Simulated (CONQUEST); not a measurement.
PbS (Galena) under changes of volume

One of the cells (26.086 Å³/atom); the others are scaled copies at fixed shape and fractional positions:

```
Pb S
1.0
     4.19420    0.00000    0.00000
     0.00000    4.19420    0.00000
     0.00000    0.00000    5.93150
Pb S
2 2
Direct
  0.00000 0.00000 0.00000
  0.50000 0.50000 0.50000
  0.00000 0.00000 0.50000
  0.50000 0.50000 0.00000
```

| Quantity | Value |
| --- | --- |
| Program | CONQUEST 1.3 |
| Functional | LDA |
| Potentials or basis | PseudoDojo NC LDA, DZP, grid of 40 × 40 × 60 points |
| k mesh | 6 × 6 × 5 |
| Occupations | fermi-dirac, width 0.05 eV |
| Spin | no spin polarisation |

```csv
volume (Å³/atom),energy over the lowest point (meV/atom),pressure (GPa)
24.521,3.90,2.0
25.042,0.00,0.4
25.564,0.97,-0.8
26.086,?,?
26.607,14.01,-3.1
27.129,25.81,-4.1
27.651,40.57,-5.0
```

What does the run at 26.086 Å³/atom give?

Energy over the lowest point 5.63 meV/atom; pressure -2.0 GPa.

Worked out: A Birch-Murnaghan fit of order 3 (a polynomial in V^(-2/3)) to the other rows has its minimum at 25.21 Å³/atom with B0 = V·E''(V) = 64 GPa and B' = 3.9. It gives 5.63 meV/atom at 26.086 Å³/atom, against the run's 5.63, and -dE/dV = -2.0 GPa, against -2.0.

Energies are extrapolated to zero smearing.

Caveats: the basis of atomic orbitals isn't converged, which shifts pressures, moduli and gaps; the run breaks the cell's symmetry a little (some runs).

Time and hardware: 7 timed runs behind this (LDA equation of state) took 62 to 80 s of wall time each (median 72 s), on one thread of Intel Xeon Platinum 8375C (Ice Lake). Launch command: `Conquest`. The hosts were shared with other jobs.
